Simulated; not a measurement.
# Sc3Al (Pm-3m), symmetry broken, then relaxed

These are results of DFT PBEsol, scalar-relativistic, plane waves, PAW, not measurements. The runs took a 420 eV cutoff, a Γ-centred 8×8×4 mesh and Gaussian smearing (0.15 eV). No spin polarisation. Energies are free energies at this smearing, counted from the undisturbed cell; pressure is positive in compression.

Reference structure (relaxed at this level; it needn't be the usual structure):

```
Sc Al
1.0
     4.37479    0.00000    0.00000
     0.00000    4.37479    0.00000
     0.00000    0.00000    8.74959
Sc Al
6 2
Direct
  0.50000 0.00000 0.25000
  0.50000 0.00000 0.75000
  0.00000 0.50000 0.25000
  0.00000 0.50000 0.75000
  0.50000 0.50000 0.50000
  0.50000 0.50000 0.00000
  0.00000 0.00000 0.00000
  0.00000 0.00000 0.50000
```

The atoms are displaced (Å, in the unstrained cell):

| atom | ux | uy | uz |
| --- | --- | --- | --- |
| Sc1 | -0.072 | -0.001 | -0.063 |
| Sc2 | 0.027 | 0.039 | 0.064 |
| Sc3 | -0.083 | 0.036 | -0.256 |
| Sc4 | 0.172 | 0.018 | -0.024 |
| Sc5 | 0.097 | 0.016 | -0.025 |
| Sc6 | 0.061 | -0.066 | 0.036 |
| Al7 | -0.204 | -0.084 | 0.232 |
| Al8 | 0.002 | 0.041 | 0.037 |

The cell is strained by (0.0031, -0.0042, 0.0060, -0.0319, 0.0136, 0.0014) (xx, yy, zz, yz, xz, xy; engineering shear). Cell and atoms are then relaxed.

Problem. Does the relaxation return to the undisturbed structure?

Solution. Yes (up to a choice of domain or origin): same space group and volume, and an energy 0.0 meV/atom from it. The disturbance itself cost 89.9 meV/atom. The final space group reads Pm-3m (tolerance 0.05 Å) and the volume changes by 0.05 %.

Final structure:

```
CELL_PARAMETERS angstrom
4.37560 0.00002 0.00006
0.00002 4.37528 -0.00014
0.00011 -0.00028 8.75117
ATOMIC_POSITIONS crystal
Sc 0.49999 0.99999 0.25003
Sc 0.50001 0.00000 0.74997
Sc 0.99998 0.50000 0.24998
Sc 0.00002 0.50000 0.75002
Sc 0.50000 0.50000 0.50001
Sc 0.50000 0.50000 0.00000
Al 0.00000 0.00001 0.00000
Al 0.00000 0.00000 0.50000
```

The relaxation, step by step (energy from the first step; small jumps at an unchanged geometry come where the plane waves are selected anew for the new cell):

```
step  ΔE (meV/atom) largest force component (eV/Å) pressure (GPa)
   1            0.0                           1.626            1.25
   2          -76.6                           0.501           -0.20
   3          -89.9                           0.018            0.15
   4          -89.9                           0.001           -0.01
   5          -89.9                           0.001           -0.01
```

Frames along the relaxation (Å, eV/Å):

```xyz
8
Lattice="4.388 0.003 0.030 0.003 4.357 -0.070 0.060 -0.140 8.802" Properties=species:S:1:pos:R:3:forces:R:3 pbc="T T T" step=1
Sc    2.136   -0.033    2.152   -0.126   -0.020    0.601
Sc    2.267   -0.065    6.680    0.281   -0.320   -0.319
Sc   -0.068    2.183    1.907    0.404   -0.352    1.626
Sc    0.218    2.092    6.543   -0.998    0.070    0.328
Sc    2.322    2.127    4.356   -0.219    0.103   -0.002
Sc    2.257    2.113    0.018   -0.581    0.250   -0.472
Al   -0.203   -0.087    0.234    1.059    0.428   -1.624
Al    0.032   -0.029    4.437    0.180   -0.159   -0.138
8
Lattice="4.375 0.003 0.020 0.003 4.385 -0.040 0.040 -0.081 8.790" Properties=species:S:1:pos:R:3:forces:R:3 pbc="T T T" step=2
Sc    2.151   -0.021    2.191    0.054    0.033    0.145
Sc    2.261   -0.056    6.615   -0.097   -0.005   -0.090
Sc   -0.033    2.190    2.075    0.208   -0.112    0.501
Sc    0.072    2.148    6.577   -0.104   -0.073    0.091
Sc    2.268    2.176    4.373   -0.218   -0.042    0.038
Sc    2.201    2.163   -0.012   -0.220    0.076   -0.035
Al   -0.083   -0.048    0.085    0.381    0.190   -0.497
Al    0.039   -0.018    4.425   -0.003   -0.066   -0.153
8
Lattice="4.370 0.000 0.000 0.000 4.374 -0.001 0.000 -0.001 8.744" Properties=species:S:1:pos:R:3:forces:R:3 pbc="T T T" step=3
Sc    2.185   -0.001    2.190   -0.003    0.007   -0.004
Sc    2.186   -0.001    6.553    0.000   -0.002    0.013
Sc   -0.001    2.188    2.180    0.011   -0.006    0.018
Sc    0.002    2.185    6.562   -0.008    0.006   -0.006
Sc    2.186    2.187    4.372   -0.004   -0.002   -0.005
Sc    2.186    2.187    0.000   -0.005   -0.001   -0.006
Al   -0.001    0.000    0.002    0.004   -0.003   -0.011
Al   -0.001   -0.001    4.371    0.006    0.000    0.001
8
Lattice="4.376 0.000 0.000 0.000 4.375 0.000 0.000 0.000 8.751" Properties=species:S:1:pos:R:3:forces:R:3 pbc="T T T" step=4
Sc    2.188    0.000    2.188    0.000    0.000   -0.001
Sc    2.188    0.000    6.563    0.000    0.000    0.001
Sc    0.000    2.188    2.188    0.001    0.000    0.000
Sc    0.000    2.187    6.563    0.000    0.000    0.000
Sc    2.188    2.188    4.376    0.000    0.000    0.000
Sc    2.188    2.188    0.000    0.000    0.000    0.000
Al    0.000    0.000    0.000    0.000    0.000    0.000
Al    0.000    0.000    4.376    0.000    0.000    0.000
8
Lattice="4.376 0.000 0.000 0.000 4.375 0.000 0.000 0.000 8.751" Properties=species:S:1:pos:R:3:forces:R:3 pbc="T T T" step=5
Sc    2.188    0.000    2.188    0.000    0.000   -0.001
Sc    2.188    0.000    6.563    0.000    0.000    0.001
Sc    0.000    2.188    2.188    0.001    0.000    0.000
Sc    0.000    2.187    6.563    0.000    0.000    0.000
Sc    2.188    2.188    4.376    0.000    0.000   -0.001
Sc    2.188    2.188    0.000    0.000    0.000    0.000
Al    0.000    0.000    0.000    0.000    0.000    0.000
Al    0.000    0.000    4.376    0.000    0.000    0.000
```

Cost: 3 runs of about 9.4 core-minutes in all, on Arm Neoverse V2 (shared hosts).